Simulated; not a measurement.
Crystal: CaIrO3.

```
Ir Ca O
1.0
     1.57330   -4.93450    0.00000
     1.57330    4.93450    0.00000
     0.00000    0.00000    7.30190
Ir Ca O
2 2 6
Direct
  0.00000 0.00000 0.00000
  0.00000 0.00000 0.50000
  0.75020 0.24980 0.25000
  0.24980 0.75020 0.75000
  0.62760 0.37240 0.55050
  0.37240 0.62760 0.05050
  0.37240 0.62760 0.44950
  0.62760 0.37240 0.94950
  0.07560 0.92440 0.25000
  0.92440 0.07560 0.75000
```

Base run:

```yaml
Program: an electronic-structure code
Functional: PBEsol
Potentials_or_basis: built-in PAW
Cutoff: "420 eV (not typed: the program's choice for these potentials)"
k_mesh: 7 × 7 × 3
Occupations: fermi-dirac, width 0.05 eV
Spin: no spin polarisation
```

Its results: band gap on the k mesh none (metal or under the smearing width); pressure -4.0 GPa; largest force 0.378 eV/Å.

The run is repeated on the same cell with these changes: functional from PBEsol to PBE. What comes out?

Band gap on the k mesh none (metal or under the smearing width); pressure 3.8 GPa; largest force 0.111 eV/Å.

PBE binds less tightly than PBEsol, so the same cell stands under more pressure.

Caveats: spin-orbit coupling is left out, which moves the levels of the heavy elements; the PAW data sets come from PBE, with cores solved anew for the run's functional, which leaves a small shift of forces and pressure (some runs).

Wall times with 10 atoms in the input: PBE band structure, 11 s; PBEsol band structure, 12 s. They ran on 4 threads of Arm Neoverse V2. Launch command: `dft run input.yaml --threads 4 --pin off --max-ram 11264MiB --backend cpu --events-out ev --progress --plain --runs-dir out`. The times give a sense of scale, and aren't a controlled comparison. The hosts were shared, so the times are rough. The program was a development build.
